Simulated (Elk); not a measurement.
All numbers below come from DFT, PBE, all-electron APW+lo, Dirac cores, scalar-relativistic bands in Elk 11.2.3 with local patches.

Each compound is held at the geometry listed; prototypes and MP cells needn't be known phases (conventional cell, sites, settings):

MgSe: F-43m, a = 5.94 Å, b = 5.94 Å, c = 5.94 Å, α = 90.00°, β = 90.00°, γ = 90.00°; Mg 4a (0.000 0.000 0.000), Se 4c (0.250 0.250 0.250); MP-relaxed cell mp-13031; 7×7×7 k mesh, smearing 0.014 eV, no spin
CaSe: F-43m, a = 6.60 Å, b = 6.60 Å, c = 6.60 Å, α = 90.00°, β = 90.00°, γ = 90.00°; Ca 4a (0.000 0.000 0.000), Se 4d (0.250 0.250 0.750); MP-relaxed cell mp-1008223; 7×7×7 k mesh, smearing 0.014 eV, no spin
ZnSe: F-43m, a = 5.67 Å, b = 5.67 Å, c = 5.67 Å, α = 90.00°, β = 90.00°, γ = 90.00°; Zn 4a (0.000 0.000 0.000), Se 4c (0.250 0.250 0.250); COD 9008857, reported; 7×7×7 k mesh, smearing 0.027 eV, no spin
CdSe: F-43m, a = 6.14 Å, b = 6.14 Å, c = 6.14 Å, α = 90.00°, β = 90.00°, γ = 90.00°; Cd 4a (0.000 0.000 0.000), Se 4d (0.250 0.250 0.750); MP-relaxed cell mp-2691; 7×7×7 k mesh, smearing 0.014 eV, no spin
BeSe: F-43m, a = 5.07 Å, b = 5.07 Å, c = 5.07 Å, α = 90.00°, β = 90.00°, γ = 90.00°; Be 4a (0.000 0.000 0.000), Se 4c (0.250 0.250 0.250); COD 9008837, reported, may be off; 8×8×8 k mesh, smearing 0.014 eV, no spin

The table gives the Se 2s Kohn–Sham level below the valence-band top.

```json
{"compound": "MgSe (F-43m)", "level": "1598.88 eV", "sphere charge": "32.42 e in 2.33 bohr"}
{"compound": "CaSe (F-43m)", "level": "1598.15 eV", "sphere charge": "32.59 e in 2.40 bohr"}
{"compound": "ZnSe (F-43m)", "level": "1600.21 eV", "sphere charge": "31.73 e in 2.13 bohr"}
{"compound": "CdSe (F-43m)", "level": "1599.97 eV", "sphere charge": "31.97 e in 2.22 bohr"}
{"compound": "BeSe (F-43m)", "level": "1600.08 eV", "sphere charge": "31.97 e in 2.17 bohr"}
```

Run times: 5 timed runs behind this (inputs of 2 atoms) took 48 to 91 s of wall time each (median 60 s), on one thread of Arm Neoverse V2 or Intel Xeon Platinum 8488C (Sapphire Rapids), where recorded. Launch command of the longest: `OMP_NUM_THREADS=1 elk`. Some hosts were shared, so the times are rough.
